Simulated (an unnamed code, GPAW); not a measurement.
## A script for BaSnF₆ (GLLB-SC)

These are simulated results from GPAW 26.7.0, not measurements. The cell began as a database structure and was relaxed with r2SCAN in plane waves (unnamed code). It may be hypothetical. All runs are without spin polarisation.

It is trigonal, R-3 (No. 148); a = 7.407 Å, c = 7.383 Å in the conventional setting, 14.62 Å³ an atom. Ba has 12 F at 2.80–2.92 Å; Sn has 6 F at 1.97 Å; F has 1 Sn at 1.97 Å and 2 Ba at 2.80–2.92 Å.

GLLB-SC is a model potential. Its fundamental gap is the Kohn-Sham gap plus a derivative discontinuity, which the script evaluates at the band edges among the listed k points. Its total energy isn't variational and serves nothing here.

Input script:

```python
import json
from ase import Atoms
from gpaw import GPAW, PW, FermiDirac

atoms = Atoms(['Ba', 'Sn', 'F', 'F', 'F', 'F', 'F', 'F'],
              cell=[[3.70346499, 2.13819651, 2.46109067], [-3.70346499, 2.13819651, 2.46109067], [0.0, -4.27639301, 2.46109067]],
              scaled_positions=[[0.0, 0.0, 0.0], [0.5, 0.5, 0.5], [0.267376765, 0.166705864, 0.568950091], [0.568950091, 0.267376765, 0.166705864], [0.833294136, 0.431049909, 0.732623235], [0.431049909, 0.732623235, 0.833294136], [0.732623235, 0.833294136, 0.431049909], [0.166705864, 0.568950091, 0.267376765]],
              pbc=True)
calc = GPAW(mode=PW(400), xc='GLLBSC', kpts={'size': (4, 4, 4), 'gamma': True},
            occupations=FermiDirac(0.02), maxiter=100, legacy_gpaw=True, txt='gpaw.txt')
atoms.calc = calc
res = {'energy': atoms.get_potential_energy(force_consistent=True)}
res['electrons'] = calc.get_number_of_electrons()
res['k'] = calc.get_ibz_k_points().tolist()
res['levels'] = [calc.get_eigenvalues(kpt=i).tolist() for i in range(len(res['k']))]
points = [[0.0, 0.0, 0.0], [0.5, 0.0, 0.0], [0.5, -0.5, 0.5], [0.387472, -0.612528, 0.387472], [0.5, -0.5, 0.0], [-0.041667, 0.0, 0.041667]]
bands = calc.fixed_density(kpts=points, symmetry='off', nbands=round(res['electrons']) // 2 + 6, convergence={'bands': -2}, txt='bands.txt')
res['points'] = [bands.get_eigenvalues(kpt=i).tolist() for i in range(len(points))]
homo, lumo = bands.get_homo_lumo()
potential = calc.hamiltonian.xc.response.calculate_discontinuity_potential(homo, lumo)
res['discontinuity'] = bands.hamiltonian.xc.response.calculate_discontinuity(potential)
json.dump(res, open('results.json', 'w'))
print('free energy (eV):', round(res['energy'], 5))
```

Command: `python run.py`.

The log gpaw.txt, trimmed of paths, versions and times, then the last line on the terminal. An iter line gives the energy in eV and the logarithms of the changes of orbitals (plane waves alone) and density (c: converged):

```
___ ___ ___ _ _ _
 |   |   |_  | | | |

 | | | | | . | | | |

 |__ |  _|___|_____|  26.7.0
 |___|_|

Input parameters:
  kpts: {gamma: True,
         size: (4, 4, 4)}
  maxiter: 100
  mode: {ecut: 400.0,
         name: pw}
  occupations: {fixmagmom: False,
                name: fermi-dirac,
                width: 0.02}
  xc: GLLBSC

System changes: positions, numbers, cell, pbc, initial_charges, initial_magmoms

Initialize ...

species:
  Ba:
    name:    Barium
    Z:       56.0
    valence: 10
    core:    46
    charge:  0.0  # [|e|]
    compensation charges:
      type: gauss
      rc: 0.37  # [Å]
      lmax: 2
    cutoffs:
      filter: 2.06  # [Å]
      core: 2.33  # [Å]
    projectors
    | kind |    occ | energy [eV] | rcut [Å] |

    |------|--------|-------------|----------|

    |   5s |  2.000 |     -33.195 |    1.164 |

    |   6s |  2.000 |      -4.543 |    1.164 |

    |   5p |  6.000 |     -18.426 |    1.164 |

    |    p |        |       0.000 |    1.164 |

    |    d |        |       0.000 |    1.164 |

    |    d |        |      27.211 |    1.164 |

    Using partial waves for Ba as LCAO basis

  Sn:
    name:    Tin
    Z:       50.0
    valence: 14
    core:    36
    charge:  0.0  # [|e|]
    compensation charges:
      type: gauss
      rc: 0.38  # [Å]
      lmax: 2
    cutoffs:
      filter: 2.23  # [Å]
      core: 2.35  # [Å]
    projectors
    | kind |    occ | energy [eV] | rcut [Å] |

    |------|--------|-------------|----------|

    |   5s |  2.000 |     -11.581 |    1.201 |

    |   5p |  2.000 |      -5.035 |    1.270 |

    |   4d | 10.000 |     -27.256 |    1.185 |

    |    s |        |      15.630 |    1.201 |

    |    p |        |      22.176 |    1.270 |

    |    d |        |      -0.045 |    1.185 |

    Using partial waves for Sn as LCAO basis

  F:
    name:    Fluorine
    Z:       9.0
    valence: 7
    core:    2
    charge:  0.0  # [|e|]
    compensation charges:
      type: gauss
      rc: 0.20  # [Å]
      lmax: 2
    cutoffs:
      filter: 1.14  # [Å]
      core: 0.74  # [Å]
    projectors
    | kind |    occ | energy [eV] | rcut [Å] |

    |------|--------|-------------|----------|

    |   2s |  2.000 |     -36.122 |    0.635 |

    |   2p |  5.000 |     -16.598 |    0.635 |

    |    s |        |      -8.911 |    0.635 |

    |    p |        |      10.613 |    0.635 |

    |    d |        |       0.000 |    0.635 |

    Using partial waves for F as LCAO basis

Reference energy: -405359.801572  # eV

Spin-paired calculation

Convergence criteria:
 Maximum [total energy] change in last 3 cyles: 0.0005 eV / valence electron
 Maximum integral of absolute [dens]ity change: 0.0001 electrons / valence electron
 Maximum integral of absolute [eigenst]ate change: 4e-08 eV^2 / valence electron
 Maximum number of scf [iter]ations: 100
 (Square brackets indicate name in SCF output, whereas a 'c' in
 the SCF output indicates the quantity has converged.)

Symmetries present (total): 2

  ( 1  0  0)  (-1  0  0)
  ( 0  1  0)  ( 0 -1  0)
  ( 0  0  1)  ( 0  0 -1)

64 k-points: 4 x 4 x 4 Monkhorst-Pack grid + [1/8,1/8,1/8]
36 k-points in the irreducible part of the Brillouin zone
       k-points in crystal coordinates                weights
   0:     0.00000000    0.00000000    0.00000000          1/64
   1:     0.00000000    0.00000000    0.25000000          2/64
   2:     0.00000000    0.00000000    0.50000000          1/64
   3:     0.00000000    0.25000000   -0.25000000          2/64
   4:     0.00000000    0.25000000    0.00000000          2/64
   5:     0.00000000    0.25000000    0.25000000          2/64
   6:     0.00000000    0.25000000    0.50000000          2/64
   7:     0.00000000    0.50000000    0.00000000          1/64
   8:     0.00000000    0.50000000    0.25000000          2/64
   9:     0.00000000    0.50000000    0.50000000          1/64
          ...
  35:     0.50000000    0.50000000    0.50000000          1/64

Wave functions: Plane wave expansion
  Cutoff energy: 400.000 eV
  Number of coefficients (min, max): 2091, 2144
  Pulay-stress correction: 0.000000 eV/Ang^3 (de/decut=0.000000)
  Using FFTW library
  ScaLapack parameters: grid=1x1, blocksize=None
  Wavefunction extrapolation:
    Improved wavefunction reuse through dual PAW basis

Occupation numbers: Fermi-Dirac:
  width: 0.0200  # eV

Eigensolver
   Davidson(niter=2)

Densities:
  Coarse grid: 24*24*24 grid
  Fine grid: 48*48*48 grid
  Total Charge: 0.000000

Density mixing:
  Method: separate
  Backend: msr1
  Linear mixing parameter: 0.05
  old densities: 10
  Width of damping distribution: 1.1
  Damping of long wavelength oscillations: 20

Hamiltonian:
  XC and Coulomb potentials evaluated on a 48*48*48 grid
  Using the GLLBSC Exchange-Correlation functional
  External potential:
    NoExternalPotential

XC parameters: GLLBSC functional being used consists of
  -----------------------------------------------------------------------
  | Weight | Module     | Description                                   |

  -----------------------------------------------------------------------
  |  1.000 | SCREENING  | GGA_X_PBE_SOL with 2 nearest neighbor stencil |

  |  1.000 | RESPONSE   | eps=0.0500 eV                                 |

  |  1.000 | XC         | GGA_C_PBE_SOL with 2 nearest neighbor stencil |

  -----------------------------------------------------------------------

Total number of cores used: 1

Number of atoms: 8
Number of atomic orbitals: 38
Number of bands in calculation: 38
Number of valence electrons: 66
Bands to converge: occupied

... initialized

Initializing position-dependent things.

Density initialized from atomic densities
Creating initial wave functions:
  38 bands from LCAO basis set
Positions:
   0 Ba     0.000000    0.000000    0.000000    ( 0.0000,  0.0000,  0.0000)
   1 Sn     0.000000    0.000000    3.691636    ( 0.0000,  0.0000,  0.0000)
   2 F      0.372831   -1.504900    2.468554    ( 0.0000,  0.0000,  0.0000)
   3 F      1.116866    1.075331    2.468554    ( 0.0000,  0.0000,  0.0000)
   4 F      1.489697   -0.429569    4.914718    ( 0.0000,  0.0000,  0.0000)
   5 F     -1.116866   -1.075331    4.914718    ( 0.0000,  0.0000,  0.0000)
   6 F     -0.372831    1.504900    4.914718    ( 0.0000,  0.0000,  0.0000)
   7 F     -1.489697    0.429569    2.468554    ( 0.0000,  0.0000,  0.0000)

Unit cell:
           periodic     x           y           z      points  spacing
  1. axis:    yes    3.703465    2.138197    2.461091    24     0.2018
  2. axis:    yes   -3.703465    2.138197    2.461091    24     0.2018
  3. axis:    yes    0.000000   -4.276393    2.461091    24     0.2018

  Lengths:   4.934015   4.934015   4.934015
  Angles:   97.284521  97.284521  97.284521

Effective grid spacing dv^(1/3) = 0.2038

iter:   1   -49.164806
iter:   2   -45.459625   -0.88  -1.08
iter:   3   -38.196563   -0.98  -1.12
iter:   4   -35.013137   -1.06  -1.41
iter:   5   -35.603894   -1.73  -1.59
iter:   6   -34.647675   -2.47  -1.89
iter:   7   -34.343506   -2.79  -2.25
iter:   8   -34.461308   -3.68  -2.38
iter:   9   -34.444416   -4.80  -2.92
iter:  10   -34.401135   -4.59  -3.29
iter:  11   -34.406966   -6.12  -3.66
iter:  12   -34.407245c  -7.14  -4.32c
iter:  13   -34.408769c  -7.45c -4.79c

Converged after 13 iterations.

Energy contributions relative to reference atoms: (reference = -405359.801572)

Kinetic:        +18.986496
Potential:       -3.796466
External:        +0.000000
XC:             -49.974057
Entropy (-ST):   -0.000000
Local:           +0.375258
SIC:             +0.000000
--------------------------
Free energy:    -34.408769
Extrapolated:   -34.408769

GLLBSC response reference energy: -2.83025 eV (from HOMO)

Showing only first 2 kpts
 Kpt  Band  Eigenvalues  Occupancy
  0    31     -2.89580    2.00000
  0    32     -2.86235    2.00000
  0    33      4.26594    0.00000
  0    34     10.00793    0.00000

  1    31     -2.95758    2.00000
  1    32     -2.86386    2.00000
  1    33      4.71073    0.00000
  1    34      8.75960    0.00000

Fermi level: -0.60397

Gap: 7.097 eV
Transition (v -> c):
  (s=0, k=2, n=32, [0.00, 0.00, 0.50]) -> (s=0, k=0, n=33, [0.00, 0.00, 0.00])
Direct/indirect transitions are different
Direct gap: 7.128 eV
Transition at: (s=0, k=0, n=32, [0.00, 0.00, 0.00])

free energy (eV): -34.40877
```

The gap in the log is over the mesh alone; results.json adds the listed points. GLLB-SC gives a gap of 9.66 eV (7.097 eV Kohn-Sham over the listed points plus 2.563 eV discontinuity). On the same cell, plane-wave PBE (unnamed code, 6×6×6 k points and the special points) gives a gap of 5.54 eV and r2SCAN a gap of 6.38 eV; on shared hosts these took about 12 and 25 core-seconds on the 8-atom cell. Spin-orbit coupling, left out in all these runs, can cut or reorder the gap by tenths of an eV, up to about 1 eV with Pb or Bi.

The runs are scalar-relativistic, without spin-orbit coupling.
